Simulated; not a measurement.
## From the elastic tensor of SnS at 11 GPa (stress–strain coefficients) to moduli and sound speeds

All numbers below come from an electronic-structure code, DFT LDA, scalar-relativistic, plane waves, PAW. Plane waves to 420 eV; Γ-centred k mesh 12×12×12; fixed occupations. No spin polarisation.

It takes space group Fm-3m (No. 225, cubic). The conventional cell has a = 5.450 Å, b = 5.450 Å, c = 5.450 Å, α = 90.00°, β = 90.00°, γ = 90.00°. Sn (site symmetry m-3m) is surrounded by 6 S at 2.73 Å. Around S (site symmetry m-3m) lie 6 Sn at 2.73 Å.

Spin–orbit coupling is left out, which matters for heavy elements. Other phases may be more stable at this pressure. The bands were filled as in an insulator; under compression the gap may have closed between mesh points.

Relaxed-ion constants (GPa, on the Cartesian axes of the calculation):
C11 = 270.8, C12 = 24.8, C13 = 24.8, C22 = 270.8, C23 = 24.8, C33 = 270.8, C44 = 14.5, C55 = 14.5, C66 = 14.5 GPa; the others vanish.

Density 6.186 g/cm³; 2 atoms in 40.47 Å³.

The values that follow are for a polycrystal of randomly turned grains, by Hill's mean where one number stands. In a crystal this anisotropic the Voigt and Reuss bounds lie far apart, so Hill's mean and the sound speeds and Debye temperature from it are rough.

```
Bulk modulus, Voigt / Reuss / Hill          : 106.8 / 106.8 / 106.8 GPa
Shear modulus, Voigt / Reuss / Hill         : 57.9 / 22.4 / 40.2 GPa
Young's modulus                             : 107 GPa
Poisson ratio                               : 0.333
Pugh ratio B/G                              : 2.66
Universal anisotropy index                  : 7.91
Longitudinal and transverse sound speeds    : 5092 and 2549 m/s
Debye temperature from the mean sound speed : 312 K
```

This rock-salt form isn't the usual stable structure of the compound at low pressure.

Cost: 1 run of about 1 core-minutes, on Intel Xeon Platinum 8175M (Skylake/Cascade Lake) (shared hosts).